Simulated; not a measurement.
**MgSe: single point with PBE0**

Crystal: MgSe.

```xyz
2
Lattice="0.0000 2.9689 2.9689 2.9689 0.0000 2.9689 2.9689 2.9689 0.0000" Properties=species:S:1:pos:R:3 pbc="T T T"
Se    4.4534    4.4534    4.4534
Mg    0.0000    0.0000    0.0000
```

The cell comes from a database or a generator and needn't be the stable form of this composition.

| Property | Result |
| --- | --- |
| Program | unnamed code |
| Task | single point |
| Functional | PBE0 |
| Potentials or basis | all-electron PAW datasets made for the crystal |
| Cutoff | 250 eV (chosen from the basis error) |
| k mesh | 6 × 6 × 6 |
| Occupations | fermi-dirac, width 0.05 eV |
| Spin | no spin polarisation |

```
Pressure               : 0.3 GPa
Band gap on the k mesh : 4.29 eV, direct
```

Levels at points of the mesh, in eV from the valence-band top:
```tsv
k point	band 5	band 6	band 7	band 8	band 9
(0.00, 0.00, 0.00)	-12.75	0.00	0.00	0.00	4.29
(0.00, 0.00, -0.50)	-12.10	-3.55	-0.41	-0.41	5.95
(0.00, -0.50, -0.50)	-11.89	-3.25	-1.23	-1.23	4.98
```

Run time: 2.7 min on 1 thread of AMD EPYC 7R43 64-Core Processor (Zen 3), with other jobs on the host, peak memory 0.73 GiB.
